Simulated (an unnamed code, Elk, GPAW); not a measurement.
Fitting the LDA energy curve of Pb

The structure is cubic, space group Fd-3m (No. 227). Conventional cell: a = 6.878 Å, b = 6.878 Å, c = 6.878 Å, α = 90.00°, β = 90.00°, γ = 90.00°. Pb (site symmetry -43m) has 4 Pb at 2.98 Å as nearest neighbours.

This isn't the form of Pb at room conditions, which is fcc.

The cell was scaled at fixed shape and fractions and run with Elk, all-electron APW+lo, large basis; LDA, k mesh 7 × 7 × 7 on the cell of 2 atoms, fermi-dirac occupations of 0.05 eV, no spin polarisation, no spin-orbit coupling. Energies are those that the program minimises, any entropy of the smearing included. For a metal such a mesh isn't converged to the digits shown.

| V (Å³/atom) | energy over the lowest row (meV/atom) |
| --- | --- |
| 38.2318 | 7.793 |
| 39.0452 | ? |
| 39.8587 | 0.000 |
| 40.6721 | 1.701 |
| 41.4855 | 6.408 |
| 42.2990 | 13.936 |
| 43.1124 | 23.892 |

Problem. Fit the third-order Birch-Murnaghan form, give V0, B0 and B′, and predict the energy left open.

Solution. With y = (V0/V)^(2/3), E = E0 + (9 V0 B0/16) [(y - 1)³ B′ + (y - 1)² (6 - 4y)]. Least squares through the rows shown give V0 = 39.8700 Å³/atom, E0 = 0.021 meV, B0 = 33.98 GPa (1 eV/Å³ = 160.218 GPa) and B′ = 5.07, with a largest miss of 0.036 meV. At V = 39.0452 the form with these constants gives 1.909 meV; the run gave 1.921 meV an atom. Other set-ups at this level, from all their volumes (Å³/atom, GPa): GPAW, the program's PAW data sets (release 1.2.1) made for this functional: V0 39.387, B0 34.35; the unnamed code, all-electron LAPW, scalar-relativistic: V0 39.796, B0 33.85.

Wall time with 2 atoms in the input: LDA equation of state in the unnamed code, 4.3 min on one thread of Intel Xeon at 2.5 GHz (Skylake/Cascade Lake). Time covers all that its run computed. The hosts were shared, so the times are rough. The unnamed code was a development build.
